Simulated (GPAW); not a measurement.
A run of GPAW 26.7.0 is set up as follows.

The input run.py:

```python
import json
import numpy as np
from ase import Atoms
from ase.constraints import FixSymmetry
from ase.filters import FrechetCellFilter
from ase.io import write
from ase.optimize import BFGS
from ase.spacegroup import crystal
from phonopy import Phonopy
from phonopy.structure.atoms import PhonopyAtoms
from gpaw import GPAW, PW, setup_paths

setup_paths.insert(0, '.')

# Rh 1a
# Ti 1b
atoms = crystal(['Rh', 'Ti'],
                basis=[[0.0, 0.0, 0.0],
                       [0.5, 0.5, 0.5]],
                spacegroup=221, setting=1,  # Pm-3m
                cellpar=[3.115202, 3.115202, 3.115202, 90.0, 90.0, 90.0],
                primitive_cell=True)

calc = GPAW(mode=PW(600),
            xc='LDA',
            kpts={'size': (9, 9, 9), 'gamma': True},
            occupations={'name': 'fermi-dirac', 'width': 0.05},
            nbands=26,
            convergence={'density': 1e-06, 'eigenstates': 1e-09},
            maxiter=150,
            txt='gpaw.txt')
atoms.calc = calc
atoms.set_constraint(FixSymmetry(atoms))
BFGS(FrechetCellFilter(atoms), trajectory='relax.traj', logfile='-').run(fmax=0.005, steps=40)
atoms.set_constraint()
energy = atoms.get_potential_energy()
forces = atoms.get_forces()
stress = atoms.get_stress()
calc.write('gs.gpw')
write('result.traj', atoms)
print('Cell:', atoms.cell.cellpar().round(4))
print(atoms.get_scaled_positions().round(5))

def force_constants(scale):
    unit = PhonopyAtoms(symbols=atoms.get_chemical_symbols(), cell=atoms.cell[:] * scale**(1 / 3),
                        scaled_positions=atoms.get_scaled_positions())
    ph = Phonopy(unit, supercell_matrix=np.diag([1, 1, 1]), primitive_matrix=np.eye(3), symprec=1e-4)
    ph.generate_displacements(distance=0.01)
    forces = []
    for i, sc in enumerate(ph.supercells_with_displacements):
        a = Atoms(sc.symbols, cell=sc.cell, scaled_positions=sc.scaled_positions, pbc=True)
        c = GPAW(mode=PW(510),
                 xc='LDA',
                 kpts={'size': (9, 9, 9), 'gamma': True},
                 occupations={'name': 'fermi-dirac', 'width': 0.05},
                 nbands=26,
                 convergence={'density': 1e-06, 'eigenstates': 1e-09},
                 maxiter=150,
                 txt=f'disp-{scale:.3f}-{i:02d}.txt')
        a.calc = c
        f = a.get_forces()
        forces.append(f - f.mean(axis=0))
        print(f'displacement {i}: drift', f.mean(axis=0).round(5), flush=True)
    ph.forces = forces
    ph.produce_force_constants()
    ph.symmetrize_force_constants()
    return ph

qpoints = [[0.0, 0.0, 0.0]]
results = {}
for scale in [1.0]:
    ph = force_constants(scale)
    ph.run_qpoints(qpoints)
    nu = ph.qpoints.frequencies * 33.35641  # THz to cm^-1
    results[f'{scale:.3f}'] = nu.tolist()
    for qp, f in zip(qpoints, nu):
        print(scale, np.round(qp, 4), f.round(2))
json.dump(results, open('phonons.json', 'w'))
```

Potentials or basis: PAW data sets generated in the run's folder for this functional, pw.

Command:

```console
$ gpaw-setup -f LDA Rh Ti
$ OMP_NUM_THREADS=1 python run.py
```

**Question.** Estimate the highest phonon frequency at Γ.

**Answer.** 195 cm⁻¹.

**Question.** Estimate the space group after relaxing (to 0.05 Å).

**Answer.** Pm-3m (No. 221).

**Question.** Predict the relaxed cell.

**Answer.** a = 3.049 Å, b = 3.049 Å, c = 3.049 Å, α = 90.00°, β = 90.00°, γ = 90.00°.

**Question.** Estimate the band gap on the k mesh.

**Answer.** None (metal or under the smearing width).

Phonon frequencies in cm⁻¹ (negative: imaginary):
```tsv
q point	frequencies
(0.000, 0.000, 0.000)	0 0 0 195 195 195
```

The LDA phonon run behind this took 3.3 min of wall time on one thread of Intel Xeon at 2.7 GHz. The host was shared with other jobs.
